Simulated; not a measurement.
Write the native input for the program that does the following.

* Task: single point
* Functional: PBE
* Potentials or basis: built-in PAW
* Cutoff: 420 eV (not typed: the program's choice for these potentials)
* k mesh: 8 × 8 × 7
* Occupations: fermi-dirac, width 0.05 eV
* Spin: no spin polarisation

YHSe:

```
Y Se H
1.0
     3.84093    0.00000    0.00000
    -1.92047    3.32634    0.00000
     0.00000    0.00000    3.91555
Y Se H
1 1 1
Direct
  0.00000 0.00000 0.00000
  0.66667 0.33333 0.50000
  0.33333 0.66667 0.00000
```

The cell comes from a database or a generator and needn't be the stable form of this composition.

The input as run:

input.yaml

```yaml
crystal:
  lattice:
    - [3.8409313358, 0.0, 0.0]
    - [-1.9204656679, 3.326344111, 0.0]
    - [0.0, 0.0, 3.91554956]
  atoms:
    - { symbol: "Y", position: [0.0, 0.0, 0.0] }
    - { symbol: Se, position: [0.6666666667, 0.3333333333, 0.5] }
    - { symbol: H, position: [0.3333333333, 0.6666666667, 0.0] }
hamiltonian:
  xc: pbe
  pseudopotentials: { kind: paw }
kpoints:
  mp_grid: { grid: [8, 8, 7] }
scf:
  occupations: { method: fermi_dirac, width: 0.05 }
output:
  forces: true
  stress: true
  eigenvalues: true
```

Potentials or basis: built-in PAW.

Run with:

```console
$ dft run input.yaml --threads 2 --pin off --max-ram 5120MiB --backend cpu --events-out ev --progress --plain --runs-dir out
```

It gave:

```yaml
Pressure: 0.2 GPa
Band_gap_on_the_k_mesh: 1.60 eV, indirect (least direct gap 2.00 eV)
```

Caveat: odd divisions of the mesh miss points on the zone boundary, where band edges often lie, so the gap on the mesh can be too wide.

Wall time 1.8 s on 2 threads of Arm Neoverse V1, with other jobs on the host, peak memory 0.34 GiB.
